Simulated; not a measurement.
Here is a calculation.

The input input.yaml:

```yaml
crystal:
  lattice:
    - [7.298, 0.0, 0.0]
    - [-3.649, 6.3202533968, 0.0]
    - [0.0, 0.0, 3.899]
  atoms:
    - { symbol: W, position: [0.0, 0.5, 0.0] }
    - { symbol: W, position: [0.5, 0.5, 0.0] }
    - { symbol: W, position: [0.5, 0.0, 0.0] }
    - { symbol: O, position: [0.424, 0.212, 0.0] }
    - { symbol: O, position: [0.212, 0.788, 0.0] }
    - { symbol: O, position: [0.788, 0.576, 0.0] }
    - { symbol: O, position: [0.576, 0.788, 0.0] }
    - { symbol: O, position: [0.788, 0.212, 0.0] }
    - { symbol: O, position: [0.212, 0.424, 0.0] }
    - { symbol: O, position: [0.0, 0.5, 0.5] }
    - { symbol: O, position: [0.5, 0.5, 0.5] }
    - { symbol: O, position: [0.5, 0.0, 0.5] }
hamiltonian:
  xc: revpbe
  pseudopotentials: { kind: paw }
  dispersion: d4
kpoints:
  mp_grid: { grid: [4, 4, 7] }
scf:
  occupations: { method: fermi_dirac, width: 0.05 }
output:
  forces: true
  stress: true
  eigenvalues: true
relax:
  f_tol: 0.01
  max_steps: 40
  cell: { stress_tol: 0.05 }
```

Potentials or basis: built-in PAW.

The run is started by

```bash
$ dft run input.yaml --threads 4 --pin off --max-ram 11264MiB --backend cpu --events-out ev --progress --plain --runs-dir out
```

Q: Estimate the relaxed cell.

A: a = 7.416 Å, b = 7.416 Å, c = 3.813 Å, α = 90.00°, β = 90.00°, γ = 120.00°.

Q: What does it give for the relaxed volume?

A: 15.13 Å³/atom.

Q: What does it give for the space group after relaxing (to 0.05 Å)?

A: P6/mmm (No. 191).

Final structure:
```cif
data_structure
_symmetry_space_group_name_H-M 'P 1'
_symmetry_Int_Tables_number 1
_cell_length_a 7.4157
_cell_length_b 7.4157
_cell_length_c 3.8128
_cell_angle_alpha 90.000
_cell_angle_beta 90.000
_cell_angle_gamma 120.000
_cell_volume 181.59
loop_
_atom_site_label
_atom_site_type_symbol
_atom_site_fract_x
_atom_site_fract_y
_atom_site_fract_z
_atom_site_occupancy
W1 W 0.00000 0.50000 0.00000 1
W2 W 0.50000 0.50000 0.00000 1
W3 W 0.50000 0.00000 0.00000 1
O1 O 0.42782 0.21391 0.00000 1
O2 O 0.21391 0.78609 0.00000 1
O3 O 0.78609 0.57218 0.00000 1
O4 O 0.57218 0.78609 0.00000 1
O5 O 0.78609 0.21391 0.00000 1
O6 O 0.21391 0.42782 0.00000 1
O7 O 0.00000 0.50000 0.50000 1
O8 O 0.50000 0.50000 0.50000 1
O9 O 0.50000 0.00000 0.50000 1
```

Caveat: odd divisions of the mesh miss points on the zone boundary, where band edges often lie, so the gap on the mesh can be too wide; the pressure holds a Pulay correction of +0.5 GPa for the finite cutoff; spin-orbit coupling is left out, which moves the levels of the heavy elements; the PAW data sets come from PBE, with cores solved anew for the run's functional, which leaves a small shift of forces and pressure. Zero-point motion and thermal expansion aren't in these numbers.

Timing: the revPBE+D4 cell relaxation behind this (12 atoms in its input) needed 1.8 min on 4 threads of Intel Xeon at 2.5 GHz (Skylake/Cascade Lake), with a peak memory of 0.66 GiB. The host was shared, and the program was a development build.
